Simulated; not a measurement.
KO3I (started from an entry of an open crystallographic database), relaxed with r2SCAN. Space group R3m (No. 160), trigonal; a = 6.239 Å, c = 7.950 Å in the conventional setting, 17.87 Å³ an atom. Around K lie 9 O at 2.94–3.17 Å; around I lie 3 O at 1.82 Å; around O lie 1 I at 1.82 Å and 3 K at 2.94–3.17 Å.

```yaml
crystal:
  lattice:
    - [3.11966, 1.80113, 2.65007]
    - [-3.11966, 1.80113, 2.65007]
    - [0.00000, -3.60227, 2.65007]
  atoms:
    - { symbol: K, position: [0.00236, 0.00236, 0.00236] }
    - { symbol: I, position: [0.50663, 0.50663, 0.50663] }
    - { symbol: O, position: [0.54703, 0.10185, 0.54703] }
    - { symbol: O, position: [0.54703, 0.54703, 0.10185] }
    - { symbol: O, position: [0.10185, 0.54703, 0.54703] }
```

4 runs of the program on this cell differ in the functional (and in the settings that go with it). Levels are in eV from each run's valence top; v1 is the last filled band, c1 the first empty one.

Run A, mean stress -2.4 GPa (compression positive):
```tsv
point	v2	v1	c1	c2
Γ	-1.51	-1.26	4.73	6.74
T	-0.75	0.00	2.53	2.53
H₂	-0.75	-0.01	2.54	2.56
L	-1.36	-1.24	4.11	6.28
S₀	-0.88	-0.57	3.24	3.87
F	-0.87	-0.57	3.23	3.86
```

Run B, mean stress 0.0 GPa (compression positive):
```tsv
point	v2	v1	c1	c2
Γ	-1.66	-1.44	5.52	7.33
T	-0.93	0.00	2.93	2.93
H₂	-0.94	-0.01	2.95	2.96
L	-1.52	-1.30	4.56	6.85
S₀	-1.06	-0.58	3.63	4.41
F	-1.05	-0.58	3.62	4.40
```

Run C, mean stress +3.5 GPa (compression positive):
```tsv
point	v2	v1	c1	c2
Γ	-1.52	-1.28	5.02	6.83
T	-0.78	0.00	2.60	2.60
H₂	-0.78	-0.01	2.61	2.63
L	-1.36	-1.23	4.17	6.37
S₀	-0.91	-0.56	3.29	3.97
F	-0.90	-0.56	3.28	3.97
```

Run D, mean stress -1.2 GPa (compression positive):
```tsv
point	v2	v1	c1	c2
Γ	-1.83	-1.65	6.19	8.18
T	-1.12	0.00	3.58	3.58
H₂	-1.12	-0.01	3.60	3.61
L	-1.72	-1.39	5.27	7.69
S₀	-1.25	-0.61	4.30	5.13
F	-1.24	-0.61	4.29	5.12
```

Problem. Match the runs to LDA, PBE, r2SCAN, r2SCANh.

Solution. A is LDA, B is r2SCAN, C is PBE, D is r2SCANh. In order of the gap: LDA 2.53, PBE 2.60, r2SCAN 2.93, r2SCANh 3.58 eV. The stress vanishes for r2SCAN, which relaxed the cell.

Spin-unpolarised throughout; all numbers are computed.

Spin-orbit coupling is left out, which matters wherever the heavy atoms make up the band edges.

The program warns that its thresholds are loose for a hybrid's stress.

The meshes of the hybrids are coarse, so their gaps aren't converged to the digits shown.

Wall-clock times with 5 atoms in the input: LDA single point, 3.5 s on 2 threads; PBE band structure, 5.8 s on 2 threads; r2SCAN single point, 8.6 s on 2 threads; r2SCANh single point, 23 s on one NVIDIA H100 GPU, with 2 threads; PBE relaxation, 29 s on 2 threads; r2SCAN relaxation, 37 s on 2 threads. They ran on 2 threads of AMD EPYC 7R13 (Zen 3), plus one NVIDIA H100 GPU for one of the runs. Launch command of the longest: `dft run input.yaml --threads 2 --pin off --max-ram 20275MiB --backend cpu --events-out ev --progress --plain --runs-dir out`. Each time covers all that its run computed. The hosts were shared with other jobs. The program was a development build.
